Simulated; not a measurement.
# Match the results to the functionals

ZrO₂ in space group P4_2/nmc was relaxed by PAW and its harmonic phonons by finite displacements (no LO-TO term; negative means unstable) computed by all-electron LAPW, scalar-relativistic, once under each of LDA, PBEsol, r²SCAN.

| quantity | A | B | C |
| --- | --- | --- | --- |
| volume (Å³/atom) | 11.09 | 10.78 | 11.30 |
| cell | a = 3.584, c = 5.177 Å | a = 3.557, c = 5.111 Å | a = 3.601, c = 5.228 Å |
| highest mode | 640 cm⁻¹ | 661 cm⁻¹ | 646 cm⁻¹ |
| lowest optical at Γ | 115 cm⁻¹ | 143 cm⁻¹ | 101 cm⁻¹ |

Problem. Which column belongs to which functional?

Solution. A is PBEsol, B is LDA, C is r²SCAN. The volumes rise from LDA over PBEsol to r²SCAN here. LDA's overbinding makes it the smallest as a rule; the order of the other two is common but has exceptions.

Settings: (A) k mesh 6×6×4, fixed occupations, basis error target 1 meV/atom. (B) k mesh 6×6×4, fixed occupations, basis error target 1 meV/atom. (C) k mesh 6×6×4, fixed occupations, basis error target 1 meV/atom.

Keep in mind: zone-boundary modes aren't tested; this form is stable only when hot or under pressure; cold crystals distort or take another structure.

Wall time of the runs, where recorded: PBEsol phonon run, 4.4 min on 2 threads of Intel Xeon Platinum 8488C (Sapphire Rapids); LDA phonon run, 5.3 min on 2 threads of Arm Neoverse V2; r2SCAN phonon run, 7.3 min on 2 threads of Arm Neoverse V1. The times give a sense of scale, and aren't a controlled comparison. The hosts were shared, so the times are rough. The program was a development build.
